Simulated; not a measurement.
# Cu2WS4: the cost of one run

Computed with an electronic-structure code (DFT PBE+D3(BJ), scalar-relativistic, plane waves, PAW, unless a step's input says otherwise).

39 further runs of the same task are left out: 39 set aside as unsound or not needed.

**1. The structure to begin with**

It takes space group P-42m (No. 111, tetragonal). The conventional cell has a = 5.379 Å, b = 5.379 Å, c = 5.066 Å, α = 90.00°, β = 90.00°, γ = 90.00°. Around Cu (site symmetry 222) lie 4 S at 2.30 Å. W (site symmetry -42m) has 4 S at 2.24 Å as nearest neighbours. Around S (site symmetry m) lie 1 W at 2.24 Å and 2 Cu at 2.30 Å.

Structure file:

```
CELL_PARAMETERS angstrom
5.37917 0.00000 0.00000
0.00000 5.37917 0.00000
0.00000 0.00000 5.06613
ATOMIC_POSITIONS crystal
Cu 0.00000 0.50000 0.00000
Cu 0.50000 0.00000 0.00000
W 0.00000 0.00000 0.00000
S 0.24042 0.75958 0.25646
S 0.75958 0.75958 0.74354
S 0.24042 0.24042 0.74354
S 0.75958 0.24042 0.25646
```

It goes back to an entry of the Materials Project, which need not be the stable form.

It is the result of an earlier relaxation at this level (volume 20.94 Å³/atom; gap on the mesh: 1.24 eV).

**2. The scan**

Atoms count from 1 in the order of the input.

The energy is mapped over a free internal coordinate and the cell.

First coordinate, shift of S4 along [-1 1 0], its symmetry partners moved as symmetry demands (measured in the relaxed cell): 9 values from −0.269 Å. Second coordinate, volume per atom at fixed shape: 9 values from 19.27 to 22.62 Å³.

Nothing else is relaxed (all other coordinates fixed). Energies count from the relaxed crystal. Points are written as (first, second).

**3. Point (−0.269 Å, 22.62 Å³)**

input.yaml reads:

```yaml
crystal:
  lattice:
    - [5.5189628905, 0.0, 0.0]
    - [0.0, 5.5189628905, 0.0]
    - [0.0, 0.0, 5.1977823527]
  atoms:
    - { symbol: Cu, position: [0.0, 0.5, 0.0] }
    - { symbol: Cu, position: [0.5, 0.0, 0.0] }
    - { symbol: W, position: [0.0, 0.0, 0.0] }
    - { symbol: S, position: [0.2757816405, 0.7242183595, 0.2564612487] }
    - { symbol: S, position: [0.7242183595, 0.7242183595, 0.7435387513] }
    - { symbol: S, position: [0.2757816405, 0.2757816405, 0.7435387513] }
    - { symbol: S, position: [0.7242183595, 0.2757816405, 0.2564612487] }
basis:
  ecutwfc: 520.0
kpoints:
  mp_grid: { grid: [6, 6, 6] }
hamiltonian:
  xc: pbe
  dispersion: d3bj
scf:
  occupations: { method: gaussian, width: 0.05 }
output:
  forces: true
  stress: true
  eigenvalues: true
```

Run with:

```
$ dft run input.yaml --threads 4 --pin off --max-ram 8192MiB --backend cpu --events-out ev --progress --plain --runs-dir out
```

What time and memory should one allow on 4 threads of Arm Neoverse V2, shared host?

About 8.5 s, with a peak of 0.7 GiB.
